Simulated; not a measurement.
# CdO2 (P-3m1): further runs

Runs on CdO2. Level: PBEsol. Tasks: single point, equation of state.

All numbers are computed with an electronic-structure code; they aren't measurements. Logs are shortened: lines on timing, memory, paths and dates and some standing lists are left out, and cuts for length are marked.

## Step 1: Starting point

Symmetry: P-3m1, No. 164, trigonal system. The conventional cell has a = 3.476 Å, b = 3.476 Å, c = 4.148 Å, α = 90.00°, β = 90.00°, γ = 120.00°. Cd (site symmetry -3m) is surrounded by 6 O at 2.25 Å. Around O (site symmetry 3m) lie 3 Cd at 2.25 Å.

The cell comes from a database or a generator and needn't be the stable form of this composition.

## Step 2: Single point, PBEsol, 13.60 Å³/atom (volume scaled by 0.94)

input.yaml

```yaml
crystal:
  lattice:
    - [3.4052662036, 0.0, 0.0]
    - [-1.7026331018, 2.9490470388, 0.0]
    - [0.0, 0.0, 4.0633976275]
  atoms:
    - { symbol: Cd, position: [0.0, 0.0, 0.0] }
    - { symbol: O, position: [0.3333333333, 0.6666666667, 0.244219] }
    - { symbol: O, position: [0.6666666667, 0.3333333333, 0.755781] }
kpoints:
  mp_grid: { grid: [9, 9, 7] }
scf:
  occupations: { method: fermi_dirac, width: 0.05 }
hamiltonian:
  xc: pbesol
  pseudopotentials: { kind: all_electron, lapw: { basis_error: 0.002 } }
output:
  forces: true
  stress: true
  eigenvalues: true
```

Potentials or basis: all-electron LAPW, scalar-relativistic.

Started as:

```sh
dft run input.yaml --threads 2 --pin off --max-ram 6144MiB --backend cpu --events-out ev --progress --plain --runs-dir out
```

The log of the run:

```text
Warning: RAYON_NUM_THREADS=2 ignored (pool sized by the plan → 2); use --threads N
LAPW: plane waves up to 9.240 Å⁻¹, error target 2.0e-3 eV per atom; small_component_spin mean_spin; O in spheres of 0.975 Å, 8 of its electrons in bands, Dirac shells []; Cd in spheres of 1.228 Å, 30 of its electrons in bands, Dirac shells [] (how accurate: hamiltonian.pseudopotentials.lapw.basis_error, Limitations)
Engine: dft, x86_64-unknown-linux-gnu
Pseudopotentials: kind: all_electron
Pseudopotential: Cd, LAPW, valence charge 30, lapw/all_electron/scalar/gaussian/Cd, Koelling and Harmon's equation, gaussian nucleus
Pseudopotential: O, LAPW, valence charge 8, lapw/all_electron/scalar/gaussian/O, Koelling and Harmon's equation, gaussian nucleus
Functional definition: PBEsol
  exchange = pbesol_x
  correlation = pbesol_c
Crystal: 3 atoms, lattice volume = 40.806 Å³
Basis set: ecut = 325.29420835411645 eV, 527 PW (Γ), exchange–correlation at level 2
Bands: 28, of which v1, the nominal top of the filled ones, is band 23 counted from 1 (22 counted from 0)
Symmetry: 12 space group operations
Space group: P-3m1 (ITA 164), of the structure as read, at distance tolerance 3.4e-5 Å
k-points: 69 of 567
Non-local potential: Cd, projectors of the file, none
Non-local potential: O, projectors of the file, none
Initial density: superposition of atomic densities (chi_scale 0.1, normalization cell, long waves kept (reshape's long-wave potential 0.04 eV rms))
Initial wavefunctions: plane waves of lowest kinetic energy (no species holds an atomic orbital)
Functional: x = pbesol(κ = 0.804, μ = 0.12345679012345678), c = pbesol(β = 0.046)
iter 1 solved again at ethr=1.08e-2 eV; its pass at ethr=1.00e-1 eV (dr2=4.96e0 eV) is discarded
SCF iter   1: F=—  HF=-156245.277163 eV  |F-HF|=—  |Δ(HF+E_count)|=         —  Δρ=8.96e-2  dr2=4.96e0  ethr=1.08e-2  ⟨swp⟩=2.0  Hψ=11748  notcnv=0
preconditioner: auto → LDOS  [metal: Δε(μ)=0.018 eV  Ē_g=14.313 eV  σ=0.050 eV  W_gap=0.09  n_scr=20 (ndim 8)  ℏωp=28.5 eV  f_vac=0.148  D(μ)=3.22/eV (n_scr^D=40)  β→1.0]
SCF iter   2: F=—  HF=-156244.124003 eV  |F-HF|=—  |Δ(HF+E_count)|=    1.15e0  Δρ=4.28e-2  dr2=1.03e0  ethr=1.08e-2  ⟨swp⟩=2.0  Hψ=5452  notcnv=0
SCF iter   3: F=—  HF=-156243.759538 eV  |F-HF|=—  |Δ(HF+E_count)|=   3.64e-1  Δρ=3.34e-2  dr2=7.57e-1  ethr=2.23e-3  ⟨swp⟩=2.0  Hψ=5663  notcnv=0
iter 4 solved again at ethr=1.10e-4 eV; its pass at ethr=1.65e-3 eV (dr2=5.07e-2 eV) is discarded
SCF iter   4: F=—  HF=-156243.445521 eV  |F-HF|=—  |Δ(HF+E_count)|=   3.14e-1  Δρ=9.06e-3  dr2=5.05e-2  ethr=1.10e-4  ⟨swp⟩=2.0  Hψ=9758  notcnv=0  defer=1
SCF iter   5: F=—  HF=-156243.393735 eV  |F-HF|=—  |Δ(HF+E_count)|=         —  Δρ=2.05e-3  dr2=2.37e-3  ethr=1.10e-4  ⟨swp⟩=2.0  Hψ=5934  notcnv=0
the basis was enlarged: its passes take 22.2 KiB over the memory plan, 2 of 2 planned eigensolver slots
SCF iter   6: F=—  HF=-156243.392996 eV  |F-HF|=—  |Δ(HF+E_count)|=   7.40e-4  Δρ=5.72e-4  dr2=8.97e-5  ethr=5.16e-6  ⟨swp⟩=2.0  Hψ=5658  notcnv=0
SCF iter   7: F=—  HF=-156243.393046 eV  |F-HF|=—  |Δ(HF+E_count)|=   5.06e-5  Δρ=2.10e-4  dr2=8.40e-6  ethr=1.95e-7  ⟨swp⟩=3.0  Hψ=6123  notcnv=0
SCF iter   8: F=—  HF=-156243.393041 eV  |F-HF|=—  |Δ(HF+E_count)|=   5.73e-6  Δρ=5.48e-5  dr2=8.19e-7  ethr=1.83e-8  ⟨swp⟩=2.0  Hψ=5658  notcnv=0
SCF iter   9: F=-156243.393042 eV  HF=-156243.393042 eV  |F-HF|=9.84e-8  |Δ(HF+E_count)|=   1.01e-6  Δρ=9.84e-6  dr2=7.11e-8  ethr=1.78e-9  ⟨swp⟩=3.0  Hψ=5990  notcnv=0
SCF 1 converged in 9 iterations: F = -156243.393042 eV  dr2 = 7.11e-8
SCF converged after 9 iterations
Free energy (F): -156243.393042 eV
Harris-Foulkes:  -156243.393042 eV  (|F-HF|=9.84e-8)
Internal energy: -156243.356825 eV  (E = F + TS)
E sigma→0 (E₀):  -156243.374934 eV
Entropy (-TS):   -0.036216 eV (-12.072 meV/atom)
Fermi energy:    7.825001 eV
--- Per-component energies (eV) ---
  E_band       = -6258.340161
  E_kinetic    = 163454.866224
  E_xc         = -4583.660334
  E_electrostatic = -315114.562715  (all electrons and nuclei)
  E_smearing   = -0.036216  (= −TS)
  E_closure    = 0.000000  (closes the sum)
  E_atoms      = -156231.909780  (free atoms, spherical and without spin; not in F)
  Σ components = -156243.393042   (vs F -156243.393042, Δ=0.00e0)
  Basis errors (estimates in eV, not in F): energy 8.8e-4 per atom: plane waves 8.2e-4 (4.7e-4 summed), levels above the bands 1.4e-120, relativity 1.0e-7, radial functions 6.2e-5, core shells 2.6e-7; eigenvalues (radial functions only) 1.8e-5; not estimated: angular momenta, meshes, grids; target (lapw.basis_error) 2.0e-3; muffin-tin radii O 0.975 Å, Cd 1.228 Å
--- Forces (eV/Å), atoms counted from 1 ---
  atom   1  Cd     0.00000000    -0.00000000     0.00000000
  atom   2  O      0.00000000     0.00000000     0.01783793
  atom   3  O      0.00000000    -0.00000000    -0.01783793
  max |Σ_I F_I| component: 9.25e-18 eV/Å
--- Stress (GPa, compression-positive) ---
       -5.831195      -0.000000      -0.000000
        0.000000      -5.831195      -0.000000
       -0.000000      -0.000000      -6.524881
  P = ⅓ Tr σ = -6.0624 GPa (-60.624 kbar)
--- Band table (eV; the first three rows and the last of 69) ---
  k-point 0: bands = ["-495.8044", "-495.8044", "-380.2961", "-380.2950", "-380.2950", "-380.2631", "-380.2631", "-92.7350", "-53.8211", "-53.8185", "-53.8185", "-9.6598", "-8.0001", "0.2627", "0.2627", "0.6843", "1.4167", "1.4167", "5.5217", "6.7215", "6.7215", "7.7906", "7.7906", "7.8026", "11.2813", "16.2519", "21.7010", "21.7010"]
  k-point 1: bands = ["-495.8044", "-495.8044", "-380.2961", "-380.2950", "-380.2950", "-380.2631", "-380.2631", "-92.7350", "-53.8212", "-53.8184", "-53.8184", "-9.6013", "-8.0755", "0.2666", "0.2666", "0.7500", "1.4119", "1.4119", "5.5391", "6.6672", "6.6672", "7.4778", "7.8556", "7.8556", "11.6752", "16.1293", "21.7234", "21.7234"]
  k-point 2: bands = ["-495.8044", "-495.8044", "-380.2961", "-380.2950", "-380.2950", "-380.2631", "-380.2631", "-92.7350", "-53.8213", "-53.8184", "-53.8184", "-9.4443", "-8.2702", "0.2752", "0.2752", "0.9040", "1.4014", "1.4014", "5.6159", "6.5616", "6.5616", "6.8256", "7.9851", "7.9851", "12.5446", "15.6766", "21.7919", "21.7919"]
  k-point 68: bands = ["-495.8044", "-495.8044", "-380.2961", "-380.2950", "-380.2950", "-380.2631", "-380.2631", "-92.7345", "-53.8254", "-53.8254", "-53.8201", "-8.6479", "-8.6479", "0.9261", "0.9261", "1.4844", "1.4844", "1.4933", "4.1038", "5.0821", "5.0821", "5.5148", "8.1516", "8.1516", "16.2524", "17.2399", "19.6764", "19.6764"]
```

Wall time 11 s (2 threads of Intel Xeon Platinum 8488C (Sapphire Rapids), shared host); peak memory 0.5 GiB.

What came out:

* Free energy: -156243.3930 eV
* Pressure: -6.1 GPa
* Largest force: 0.018 eV/Å
* Band gap on the k mesh: none (metal or under the smearing width)

## Step 3: Single point, PBEsol, 13.89 Å³/atom (volume scaled by 0.96)

Edit input.yaml of step 2 so:

```diff
@@ -2,5 +2,5 @@
   lattice:
-    - [3.4052662036, 0.0, 0.0]
-    - [-1.7026331018, 2.9490470388, 0.0]
-    - [0.0, 0.0, 4.0633976275]
+    - [3.4292477416, 0.0, 0.0]
+    - [-1.7146238708, 2.96981566, 0.0]
+    - [0.0, 0.0, 4.0920140466]
   atoms:
```

Potentials or basis: all-electron LAPW, scalar-relativistic.

Started as:

```sh
dft run input.yaml --threads 2 --pin off --max-ram 6144MiB --backend cpu --events-out ev --progress --plain --runs-dir out
```

Run time: 10 s. Hardware: 2 threads of Intel Xeon Platinum 8488C (Sapphire Rapids), shared host; peak memory 0.49 GiB.

It converged, with:

* Free energy: -156243.3554 eV
* Pressure: -7.8 GPa
* Largest force: 0.100 eV/Å
* Band gap on the k mesh: none (metal or under the smearing width)

## Step 4: Single point, PBEsol, 14.18 Å³/atom (volume scaled by 0.98)

Edit input.yaml of step 3 so:

```diff
@@ -2,5 +2,5 @@
   lattice:
-    - [3.4292477416, 0.0, 0.0]
-    - [-1.7146238708, 2.96981566, 0.0]
-    - [0.0, 0.0, 4.0920140466]
+    - [3.4528984734, 0.0, 0.0]
+    - [-1.7264492367, 2.9902977946, 0.0]
+    - [0.0, 0.0, 4.1202357249]
   atoms:
```

Started as:

```sh
dft run input.yaml --threads 2 --pin off --max-ram 6144MiB --backend cpu --events-out ev --progress --plain --runs-dir out
```

Run time: 10 s. Hardware: 2 threads of Intel Xeon Platinum 8488C (Sapphire Rapids), shared host; peak memory 0.5 GiB.

Results (log left out):

| Property | Result |
| --- | --- |
| Free energy | -156243.3092 eV |
| Pressure | -9.3 GPa |
| Largest force | 0.209 eV/Å |
| Band gap on the k mesh | none (metal or under the smearing width) |

## Step 5: Single point, PBEsol, 14.47 Å³/atom

Edit input.yaml of step 4 so:

```diff
@@ -2,5 +2,5 @@
   lattice:
-    - [3.4528984734, 0.0, 0.0]
-    - [-1.7264492367, 2.9902977946, 0.0]
-    - [0.0, 0.0, 4.1202357249]
+    - [3.4762295762, 0.0, 0.0]
+    - [-1.7381147881, 3.0105031223, 0.0]
+    - [0.0, 0.0, 4.148076]
   atoms:
```

Started as:

```sh
dft run input.yaml --threads 2 --pin off --max-ram 6144MiB --backend cpu --events-out ev --progress --plain --runs-dir out
```

Wall time 9.7 s (2 threads of Intel Xeon Platinum 8488C (Sapphire Rapids), shared host); peak memory 0.48 GiB.

It converged, with:

* Free energy: -156243.2555 eV
* Pressure: -10.5 GPa
* Largest force: 0.310 eV/Å
* Band gap on the k mesh: none (metal or under the smearing width)

## Step 6: Single point, PBEsol, 14.76 Å³/atom (volume scaled by 1.02)

Edit input.yaml of step 5 so:

```diff
@@ -2,5 +2,5 @@
   lattice:
-    - [3.4762295762, 0.0, 0.0]
-    - [-1.7381147881, 3.0105031223, 0.0]
-    - [0.0, 0.0, 4.148076]
+    - [3.499251635, 0.0, 0.0]
+    - [-1.7496258175, 3.0304408101, 0.0]
+    - [0.0, 0.0, 4.1755475026]
   atoms:
```

Potentials or basis: all-electron LAPW, scalar-relativistic.

Started as:

```sh
dft run input.yaml --threads 2 --pin off --max-ram 6144MiB --backend cpu --events-out ev --progress --plain --runs-dir out
```

Wall time 12 s (2 threads of Intel Xeon Platinum 8488C (Sapphire Rapids), shared host); peak memory 0.48 GiB.

The run converged. Its results:

- Free energy: -156243.1953 eV
- Pressure: -11.7 GPa
- Largest force: 0.403 eV/Å
- Band gap on the k mesh: none (metal or under the smearing width)

## Step 7: Single point, PBEsol, 15.05 Å³/atom (volume scaled by 1.04)

Edit input.yaml of step 6 so:

```diff
@@ -2,5 +2,5 @@
   lattice:
-    - [3.499251635, 0.0, 0.0]
-    - [-1.7496258175, 3.0304408101, 0.0]
-    - [0.0, 0.0, 4.1755475026]
+    - [3.521974685, 0.0, 0.0]
+    - [-1.7609873425, 3.0501195486, 0.0]
+    - [0.0, 0.0, 4.2026622072]
   atoms:
```

Started as:

```sh
dft run input.yaml --threads 2 --pin off --max-ram 6144MiB --backend cpu --events-out ev --progress --plain --runs-dir out
```

Run time: 10 s. Hardware: 2 threads of Intel Xeon Platinum 8488C (Sapphire Rapids), shared host; peak memory 0.49 GiB.

It converged, with:

- Free energy: -156243.1294 eV
- Pressure: -12.6 GPa
- Largest force: 0.489 eV/Å
- Band gap on the k mesh: none (metal or under the smearing width)

## Step 8: Single point, PBEsol, 15.34 Å³/atom (volume scaled by 1.06)

Edit input.yaml of step 7 so:

```diff
@@ -2,5 +2,5 @@
   lattice:
-    - [3.521974685, 0.0, 0.0]
-    - [-1.7609873425, 3.0501195486, 0.0]
-    - [0.0, 0.0, 4.2026622072]
+    - [3.5444082496, 0.0, 0.0]
+    - [-1.7722041248, 3.0695475854, 0.0]
+    - [0.0, 0.0, 4.229431478]
   atoms:
```

Started as:

```sh
dft run input.yaml --threads 2 --pin off --max-ram 6144MiB --backend cpu --events-out ev --progress --plain --runs-dir out
```

Run time: 13 s. Hardware: 2 threads of Intel Xeon Platinum 8488C (Sapphire Rapids), shared host; peak memory 0.49 GiB.

Results (log left out):

```yaml
Free_energy: -156243.0588 eV
Pressure: -13.4 GPa
Largest_force: 0.568 eV/Å
Band_gap_on_the_k_mesh: none (metal or under the smearing width)
```

## Step 9: Equation of state, PBEsol

Potentials or basis: all-electron LAPW, scalar-relativistic.

No new run: the results of the series are fitted here.

Results:

```
Equilibrium volume                        : 12.81 Å³/atom (rough: see the caveat)
Bulk modulus at fixed shape and positions : 118 GPa (rough)
```

Energy against volume, from the lowest point:
| volume (Å³/atom) | energy (meV/atom) |
| --- | --- |
| 13.602 | 0.00 |
| 13.891 | 12.53 |
| 14.181 | 27.94 |
| 14.470 | 45.85 |
| 14.760 | 65.92 |
| 15.049 | 87.86 |
| 15.338 | 111.43 |

Caveat: the minimum lies near or beyond the end of the volumes run; the cell was scaled at fixed shape and fractional positions, which overstates the stiffness of a crystal with free parameters, most of all of layers and chains.
